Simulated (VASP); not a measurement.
# GeSe (Fm-3m) in VASP: density of states with PBE+D4

Aim: the density of states of GeSe with PBE+D4.

Program: VASP 6.6.1. These are calculated values, not measurements. Logs are shortened: lines on timing, memory, paths and dates and some standing lists are left out, and cuts for length are marked.

### Step 1. The undisturbed crystal

The structure is cubic, space group Fm-3m (No. 225). The conventional cell has a = 5.617 Å, b = 5.617 Å, c = 5.617 Å, α = 90.00°, β = 90.00°, γ = 90.00°. Se (site symmetry m-3m) is surrounded by 6 Ge at 2.81 Å. Around Ge (site symmetry m-3m) lie 6 Se at 2.81 Å.

Measurements of this composition are mostly on another form, of space group No. 62.

### Step 2. Density of states, PBE+D4, collinear spin, typed start (volume scaled by 1.25)

The input, POSCAR:

```
GeSe
1.0
    0.0000000000      3.0253149901      3.0253149901
    3.0253149901      0.0000000000      3.0253149901
    3.0253149901      3.0253149901      0.0000000000
Se Ge
1 1
Direct
    0.5000000000      0.5000000000      0.5000000000
    0.0000000000      0.0000000000      0.0000000000
```

The input, INCAR.step1:

```
SYSTEM = GeSe
ALGO = Normal
EDIFF = 1E-6
ENCUT = 520
GGA = PE
ISIF = 2
ISMEAR = 0
ISPIN = 2
IVDW = 13
LASPH = .TRUE.
LCHARG = .TRUE.
LREAL = .FALSE.
LWAVE = .FALSE.
MAGMOM = 0.5 0
NBANDS = 21
NELM = 150
PREC = Accurate
SIGMA = 0.05
```

The input, KPOINTS.step1:

```
k-points
0
G
  8 8 8
  0 0 0
```

The input, INCAR.step2:

```
SYSTEM = GeSe
ALGO = Normal
EDIFF = 1E-6
ENCUT = 520
GGA = PE
ICHARG = 11
ISIF = 2
ISMEAR = -5
ISPIN = 2
IVDW = 13
LASPH = .TRUE.
LCHARG = .FALSE.
LORBIT = 11
LREAL = .FALSE.
LWAVE = .FALSE.
MAGMOM = 0.5 0
NBANDS = 21
NEDOS = 2001
NELM = 150
PREC = Accurate
SIGMA = 0.05
```

The input, KPOINTS.step2:

```
k-points
0
G
  12 12 12
  0 0 0
```

Potentials or basis: VASP PAW PBE potentials, release 64 (Se, Ge_d).

Started as:

```sh
> cat potpaw_PBE.64/Se/POTCAR potpaw_PBE.64/Ge_d/POTCAR > POTCAR
> cp INCAR.step1 INCAR
> cp KPOINTS.step1 KPOINTS
> mpirun -np 1 vasp_std > vasp.out
> cp INCAR.step2 INCAR
> cp KPOINTS.step2 KPOINTS
> mpirun -np 1 vasp_std > vasp.out
```

OUTCAR:

```text
SYSTEM = GeSe
   EDIFF = 1E-6
   ENCUT = 520
   GGA = PE
   ICHARG = 11
   ISIF = 2
   ISMEAR = -5
   ISPIN = 2
   IVDW = 13
   LASPH = .TRUE.
   LORBIT = 11
   LREAL = .FALSE.
   NELM = 150
   PREC = Accurate

 ion  position               nearest neighbor table
   1  0.500  0.500  0.500-
   2  0.000  0.000  0.000-

  LATTYP: Found a face centered cubic cell.
 ALAT       =     6.0506299802

  Lattice vectors:

 A1 = (   0.0000000000,   3.0253149901,   3.0253149901)
 A2 = (   3.0253149901,   0.0000000000,   3.0253149901)
 A3 = (   3.0253149901,   3.0253149901,   0.0000000000)

Analysis of symmetry for initial positions (statically):
=====================================================================
 Subroutine PRICEL returns:
 Original cell was already a primitive cell.

 Routine SETGRP: Setting up the symmetry group for a
 face centered cubic supercell.

 Subroutine GETGRP returns: Found 48 space group operations
 (whereof 48 operations were pure point group operations)
 out of a pool of 48 trial point group operations.

The static configuration has the point symmetry O_h .

Analysis of symmetry for dynamics (positions and initial velocities):
=====================================================================
 Subroutine PRICEL returns:
 Original cell was already a primitive cell.

 Routine SETGRP: Setting up the symmetry group for a
 face centered cubic supercell.

 Subroutine GETGRP returns: Found 48 space group operations
 (whereof 48 operations were pure point group operations)
 out of a pool of 48 trial point group operations.

The dynamic configuration has the point symmetry O_h .

Analysis of structural, dynamic, and magnetic symmetry:
=====================================================================
 Subroutine PRICEL returns:
 Original cell was already a primitive cell.

 Routine SETGRP: Setting up the symmetry group for a
 face centered cubic supercell.

 Subroutine GETGRP returns: Found 48 space group operations
 (whereof 48 operations were pure point group operations)
 out of a pool of 48 trial point group operations.

The overall configuration has the point symmetry O_h .

 Subroutine INISYM returns: Found 48 space group operations
 (whereof 48 operations are pure point group operations),
 and found     1 'primitive' translations

----------------------------------------------------------------------------------------

                                     Primitive cell

  volume of cell :      55.3786

[... 112 lines left out ...]
  Fermi-wavevector in a.u.,A,eV,Ry     =   1.165836  2.203111 18.492688  1.359174
  Thomas-Fermi vector in A             =   2.302357
   LORBIT       =     11    0 simple, 1 ext, 2 COOP (PROOUT), +10 PAW based schemes
   GGA     = PE    functional components
   LHFCALC =     F    Hartree Fock is set to
   AEXX    =    0.0000 exact exchange contribution
   IVDW    =    13    specifies the selected vdW correction
   LEPSILON=     F    determine dielectric tensor
   LRPA    =     F    only Hartree local field effects (RPA)
 spin polarized calculation
 Fermi weights with tetrahedron method with Bloechl corrections
  energy-cutoff  :      520.00
  volume of cell :       55.38
 maximum number of plane-waves:      1524

 number of electron      20.0000009 magnetization       0.0000143

 Free energy of the ion-electron system (eV)
  ---------------------------------------------------
  ext. energy  EPLUGINS =         0.00000000
  ---------------------------------------------------
  free energy    TOTEN  =        -8.17130676 eV

  energy without entropy =       -8.17130676  energy(sigma->0) =       -8.17130676

 E-fermi :   2.6822     XC(G=0):  -9.1370

 val. band max:        2.6650091090   @ k =   0.5000   0.0000   0.0000
 cond. band min:       3.1228737304   @ k =   0.5000   0.0000   0.0000
 fundamental gap:      0.4578646214
 Fermi energy:         2.6821847299

 spin component 1

 k-point     1 :       0.0000    0.0000    0.0000
  band No.  band energies     occupation
      1     -22.2317      1.00000
      2     -22.2317      1.00000
      3     -22.2317      1.00000
      4     -22.2311      1.00000
      5     -22.2311      1.00000
      6     -10.3067      1.00000
[... 565 lines left out ...]
     20      17.1198      0.00000
     21      18.4996      0.00000

 [... further k-points ...]

 spin component 2

 k-point     1 :       0.0000    0.0000    0.0000
  band No.  band energies     occupation
      1     -22.2317      1.00000
      2     -22.2317      1.00000
      3     -22.2317      1.00000
      4     -22.2311      1.00000
      5     -22.2311      1.00000
      6     -10.3067      1.00000
[... 565 lines left out ...]
     20      17.1198      0.00000
     21      18.4996      0.00000

 [... further k-points ...]

------------------------ aborting loop because EDIFF is reached ----------------------------------------

  DFT-D4 for vdW energy calculation

  Edisp (eV):   -0.75079

  FORCE on cell =-STRESS in cart. coord.  units (eV):
  Direction    XX          YY          ZZ          XY          YZ          ZX
  --------------------------------------------------------------------------------------
  -------------------------------------------------------------------------------------
  Total      -3.28837    -3.28837    -3.28837    -0.00000     0.00000     0.00000
  in kB     -95.13703   -95.13703   -95.13703    -0.00000     0.00000     0.00000
  external pressure =      -95.14 kB  Pullay stress =        0.00 kB

 VOLUME and BASIS-vectors are now :
 -----------------------------------------------------------------------------
  energy-cutoff  :      520.00
  volume of cell :       55.38
      direct lattice vectors                 reciprocal lattice vectors
     0.000000000  3.025314990  3.025314990    -0.165272047  0.165272047  0.165272047
     3.025314990  0.000000000  3.025314990     0.165272047 -0.165272047  0.165272047
     3.025314990  3.025314990  0.000000000     0.165272047  0.165272047 -0.165272047

 POSITION                                       TOTAL-FORCE (eV/Angst)
 -----------------------------------------------------------------------------------
      3.02531      3.02531      3.02531        -0.000000     -0.000000      0.000000
      0.00000      0.00000      0.00000         0.000000      0.000000     -0.000000
 -----------------------------------------------------------------------------------
    total drift:                                0.000000     -0.000000     -0.000000

  FREE ENERGIE OF THE ION-ELECTRON SYSTEM (eV)
  ---------------------------------------------------
  free  energy   TOTEN  =        -8.9221006047 eV

  energy  without entropy=       -8.9221006047  energy(sigma->0) =       -8.92210060

 total charge

# of ion       s       p       d       tot
------------------------------------------
    1        1.473   2.237   0.015   3.725
    2        1.366   0.585   9.994  11.946
--------------------------------------------------
tot          2.839   2.822  10.010  15.670

 magnetization (x)

# of ion       s       p       d       tot
------------------------------------------
    1       -0.000  -0.000   0.000  -0.000
    2       -0.000   0.000  -0.000   0.000
--------------------------------------------------
tot         -0.000  -0.000   0.000  -0.000
```

OUTCAR.step1:

```text
SYSTEM = GeSe
   EDIFF = 1E-6
   ENCUT = 520
   GGA = PE
   ISIF = 2
   ISMEAR = 0
[... 1403 lines left out ...]
      3.02531      3.02531      3.02531        -0.000000      0.000000     -0.000000
      0.00000      0.00000      0.00000         0.000000     -0.000000      0.000000
 -----------------------------------------------------------------------------------
    total drift:                                0.000000     -0.000000     -0.000000

  FREE ENERGIE OF THE ION-ELECTRON SYSTEM (eV)
  ---------------------------------------------------
  free  energy   TOTEN  =        -8.9225412732 eV

  energy  without entropy=       -8.9225412732  energy(sigma->0) =       -8.92254127
```

OSZICAR.step1:

```text
N       E                     dE             d eps       ncg     rms          rms(c)
DAV:   1     0.140821056455E+03    0.14082E+03   -0.91880E+03  3067   0.172E+03
DAV:   2     0.122897352692E+02   -0.12853E+03   -0.12211E+03  2687   0.516E+02
DAV:   3    -0.765550305146E+01   -0.19945E+02   -0.19799E+02  2832   0.952E+01
DAV:   4    -0.835250755000E+01   -0.69700E+00   -0.69672E+00  2845   0.184E+01
DAV:   5    -0.836263116701E+01   -0.10124E-01   -0.10123E-01  2869   0.264E+00    0.274E+00
DAV:   6    -0.816477468167E+01    0.19786E+00   -0.64083E-01  3383   0.374E+00    0.129E+00
DAV:   7    -0.816916788023E+01   -0.43932E-02   -0.70612E-02  2851   0.116E+00    0.772E-01
DAV:   8    -0.817072515987E+01   -0.15573E-02   -0.90810E-03  2909   0.741E-01    0.255E-01
DAV:   9    -0.817169637177E+01   -0.97121E-03   -0.17050E-03  2771   0.233E-01    0.124E-01
DAV:  10    -0.817168103507E+01    0.15337E-04   -0.17272E-04  3193   0.866E-02    0.591E-02
DAV:  11    -0.817173431508E+01   -0.53280E-04   -0.48065E-05  2873   0.450E-02    0.215E-02
DAV:  12    -0.817174664889E+01   -0.12334E-04   -0.22272E-05  2779   0.351E-02    0.788E-03
DAV:  13    -0.817174742362E+01   -0.77473E-06   -0.19929E-06  2936   0.107E-02
   1 F= -.89225413E+01 E0= -.89225413E+01  d E =-.226145E-11  mag=     0.0000
```

It took 49 s on 1 thread of Intel Xeon 6975P-C (Granite Rapids), shared host; peak memory 0.28 GiB.

What came out:

* Net moment: 0.00 μB per cell
* Valence electrons inside the program's atomic spheres: Se 3.73; Ge 11.95
* Dispersion energy per atom: -0.375 eV

Levels at points of the mesh, in eV from the valence-band top:
Spin up:
| k point | band 8 | band 9 | band 10 | band 11 | band 12 | band 13 |
| --- | --- | --- | --- | --- | --- | --- |
| (0.00, 0.00, 0.00) | -1.37 | -1.37 | -1.37 | 3.73 | 3.73 | 3.73 |
| (0.50, 0.00, 0.00) | -1.12 | -1.12 | 0.00 | 0.46 | 1.22 | 1.22 |
| (0.50, 0.50, 0.00) | -4.44 | -2.75 | -2.75 | 4.06 | 4.78 | 4.78 |
Spin down:
```tsv
k point	band 6	band 7	band 8	band 9	band 10	band 11	band 12	band 13	band 14	band 15
(0.00, 0.00, 0.00)	-12.97	-5.96	-1.37	-1.37	-1.37	3.73	3.73	3.73	6.73	6.73
(0.50, 0.00, 0.00)	-12.06	-8.12	-1.12	-1.12	0.00	0.46	1.22	1.22	9.10	10.25
(0.50, 0.50, 0.00)	-11.90	-6.92	-4.44	-2.75	-2.75	4.06	4.78	4.78	5.67	10.71
```

States per cell in windows of 1 eV (zero at the valence-band top; states under -8 eV left out):
```csv
from (eV),up,down,Se1_p_up,Se1_p_down,Ge2_p_up,Ge2_p_down,Ge2_s_down,Ge2_s_up
-8.0,0.87,0.87,0.04,0.04,0.00,0.00,0.49,0.49
-7.0,0.11,0.11,0.00,0.00,0.00,0.00,0.06,0.06
-6.0,0.00,0.00,0.00,0.00,0.00,0.00,0.00,0.00
-5.0,0.07,0.07,0.02,0.02,0.01,0.01,0.00,0.00
-4.0,0.45,0.45,0.13,0.13,0.06,0.06,0.01,0.01
-3.0,0.91,0.91,0.30,0.30,0.11,0.11,0.01,0.01
-2.0,1.02,1.02,0.41,0.41,0.08,0.08,0.03,0.03
-1.0,0.54,0.54,0.22,0.22,0.03,0.03,0.06,0.06
0.0,0.05,0.05,0.00,0.00,0.01,0.01,0.00,0.00
1.0,0.76,0.76,0.06,0.06,0.28,0.28,0.01,0.01
2.0,0.65,0.65,0.10,0.10,0.23,0.23,0.01,0.01
3.0,0.82,0.82,0.18,0.18,0.28,0.28,0.01,0.01
4.0,0.69,0.69,0.19,0.19,0.20,0.20,0.00,0.00
5.0,0.33,0.33,0.04,0.04,0.05,0.05,0.00,0.00
6.0,0.39,0.39,0.00,0.00,0.03,0.03,0.00,0.00
7.0,0.39,0.39,0.01,0.01,0.02,0.02,0.00,0.00
```
